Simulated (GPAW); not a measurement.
MgS3:

```
S Mg
1.0
     4.23063    0.00000    0.00000
     0.00000    4.83045    0.00000
     0.00000    0.00000    3.66443
S Mg
3 1
Cartesian
  2.1153 2.4152 2.3992
  0.0000 0.0000 1.2652
  2.1153 0.0000 2.0406
  0.0000 2.4152 0.4025
```

The cell comes from a database or a generator and needn't be the stable form of this composition.

```yaml
Program: GPAW 26.7.0
Task: relaxation of cell and atoms
Functional: PBEsol
Dispersion: D4
Potentials_or_basis: PAW data sets generated in the run's folder for this functional
Cutoff: 800 eV
Basis: pw
k_mesh: 4 × 4 × 5
Occupations: fermi-dirac, width 0.05 eV
Spin: no spin polarisation
```

At the start: pressure -3.4 GPa; volume 18.72 Å³/atom.

Problem. How do energy, volume and symmetry change on relaxing?

Solution. Over 9 steps the energy falls by 37.7 meV/atom and the volume is 17.67 Å³/atom (-5.6 %); space group Pmm2 (No. 25, to 0.05 Å).

The path:
```tsv
step	energy change (eV)	largest force (eV/Å)	pressure (GPa)	volume (Å³)
1	0.0000	0.6708	-3.38	74.89
2	-0.0276	0.5545	-3.17	74.57
3	-0.1376	0.2918	-0.96	71.83
4	-0.1407	0.2288	-0.82	71.72
5	-0.1469	0.0570	-0.12	71.19
6	-0.1473	0.0550	-0.12	71.16
7	-0.1507	0.0316	0.01	70.64
8	-0.1507	0.0279	-0.01	70.66
9	-0.1508	0.0151	-0.05	70.70
```

Final structure:
```
S Mg
1.0
     4.05866    0.00000    0.00000
     0.00000    4.87991    0.00000
     0.00000    0.00000    3.56963
S Mg
3 1
Cartesian
  2.0293 2.4400 2.2867
  0.0000 0.0000 1.2012
  2.0293 0.0000 2.0573
  0.0000 2.4400 0.4043
```

Caveat: the k mesh is coarse (spacing up to 0.37 Å⁻¹), so the values aren't converged; the real-space grid changes only in steps as the cell moves; pairwise dispersion overbinds metals, which lowers pressure and volume.

The PBEsol+D4 cell relaxation behind this (4 atoms in its input) took 5.9 min of wall time on one thread of Arm Neoverse V1. The host was shared, so the time is rough.
